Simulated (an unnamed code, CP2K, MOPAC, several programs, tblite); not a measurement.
Energy against volume for a 4-atom cell of AlGaN2 (P3m1) from a materials database, at fixed shape and fractional coordinates, computed by several methods (PBE and r2SCAN, where shown, with plane waves in the unnamed code); the cell shown is that of r2SCAN. With free coordinates or axes held, a curve is too stiff, and on another method's shape its minimum isn't the method's own volume. The symmetry is P3m1 (No. 156, trigonal); a = 3.143 Å, c = 5.093 Å in the conventional setting, 10.90 Å³ an atom. Around Al lie 4 N at 1.89–1.90 Å; around Ga lie 4 N at 1.93–1.96 Å; around N lie 3 Al at 1.90 Å and 1 Ga at 1.96 Å; around N lie 1 Al at 1.89 Å and 3 Ga at 1.93 Å. The values are computed, spin-unpolarised, and not measurements. Energies count from each curve's lowest point; fits are third-order Birch-Murnaghan.

Space group P3m1 (No. 156). a = 3.143 Å, b = 3.143 Å, c = 5.093 Å, α = 90.00°, β = 90.00°, γ = 120.00°
```tsv
atom	site	symmetry	x	y	z
Al	1a	3m.	0.0000	0.0000	0.9993
Ga	1c	3m.	0.6667	0.3333	0.4973
N	1c	3m.	0.6667	0.3333	0.1122
N	1a	3m.	0.0000	0.0000	0.6276
```

PBE/SZV (CP2K), on the shape of the cell shown:
```
V (Å³/atom)  E (meV/atom)
      9.588        299.71
     10.242        130.43
     10.896         37.02
     11.549          0.00
     12.203          4.92
```
V₀ = 11.78 Å³ an atom and B₀ = 166 GPa.

GFN1-xTB (tblite), on the shape of the cell shown, as a cluster of 128 atoms at the zone centre:
```csv
V (Å³/atom),E (meV/atom)
9.588,386.02
10.242,208.88
10.896,96.32
11.549,30.79
12.203,0.00
```
The lowest point is an end point, so the minimum isn't bracketed.

r2SCAN, on the shape of its own relaxed cell:
```csv
V (Å³/atom),E (meV/atom)
10.242,27.78
10.569,6.59
10.896,0.00
11.222,5.97
11.549,22.70
```
V₀ = 10.90 Å³ an atom and B₀ = 205 GPa.

PBE, on the shape of its own relaxed cell:
```
V (Å³/atom)  E (meV/atom)
     10.532         25.70
     10.868          6.11
     11.204          0.00
     11.541          5.48
     11.877         20.89
```
V₀ = 11.21 Å³ an atom and B₀ = 184 GPa.

PM7 (MOPAC), on the shape of the cell shown, as a cluster of 128 atoms at the zone centre:
```csv
V (Å³/atom),E (meV/atom)
9.588,1146.15
10.242,587.92
10.896,240.70
11.549,58.91
12.203,0.00
```
The lowest point is an end point, so the minimum isn't bracketed.

Wall time of the runs, where recorded: PBE single point in the unnamed code (5 runs, 4 atoms), 1.4 s each on 2 threads; r2SCAN single point in the unnamed code (5 runs, 4 atoms), 3.3 to 3.9 s each on 2 threads. They ran on Arm Neoverse V2. The hosts were shared, and the unnamed code was a development build.
